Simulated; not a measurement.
Calculated quadrupolar parameters for Ti2O3

The cell is a COD entry, ions relaxed with PBE at fixed cell.

```cif
data_Ti2O3
_symmetry_space_group_name_H-M 'R-3c:H'
_symmetry_Int_Tables_number 167
_cell_length_a 5.1490
_cell_length_b 5.1490
_cell_length_c 13.6420
_cell_angle_alpha 90.000
_cell_angle_beta 90.000
_cell_angle_gamma 120.000
loop_
_atom_site_label
_atom_site_type_symbol
_atom_site_symmetry_multiplicity
_atom_site_Wyckoff_symbol
_atom_site_fract_x
_atom_site_fract_y
_atom_site_fract_z
Ti Ti 12 c 0.0000 0.0000 0.3461
O O 18 e 0.6462 0.6667 0.9167
```

One atom of each set is listed; the run and its k-mesh use a cell of 10 atoms with edges of 5.43, 5.43, 5.43 Å.

All values are calculated (DFT, PBE, plane waves and PAW, scalar-relativistic, collinear spin, 420 eV cutoff, Γ-centred 9×9×9 k-points, Fermi–Dirac smearing 0.05 eV), not measured. Start moments as typed (μB): 1 on each Ti, none on the rest.

C_Q = eQV_zz/h, which is 24.18 MHz for Q = 1 b and V_zz = 10²¹ V/m²; η = (V_xx − V_yy)/V_zz.

49Ti: I = 7/2, Q = 247.0 mb; 17O: I = 5/2, Q = -25.58 mb. Quadrupole moments are those of Pyykkö's year-2017 table.

(1) Give the quadrupolar parameters of the distinct sites.

Answers

(1) 

```
site  atoms          first shell  V_zz (10²¹ V/m²)     η  C_Q (MHz)
  Ti      4   6 O at 2.02–2.08 Å             -1.87  0.00      -11.1
   O      6  4 Ti at 2.02–2.08 Å             -2.76  0.05       1.70
```

An axis of threefold or higher order runs through Ti, so V_zz lies along it and η is zero.

At this cell the principal stresses reach 5 GPa in size with PBE, which can matter for small gradients. The run finds no gap above 0.1 eV (a metal, or nearly one), so the gradients can move by 10 % or more with the k-mesh. Semilocal functionals can leave a metal where correlation in the d or f shell opens a gap in the real compound, and that would change the values at and beside Ti. The start moments die out, and the run ends without spin.

Cost: the run behind this (10 atoms in its input) took 59 s (wall time) on 4 threads of Intel Xeon Platinum 8259CL (Skylake/Cascade Lake), with a peak memory of 1.1 GiB. Launch command: `dft run input.yaml --threads 4 --pin off --max-ram 8192MiB --backend cpu --events-out ev --progress --plain --runs-dir out`. The host was shared with other jobs. The program was a development build.
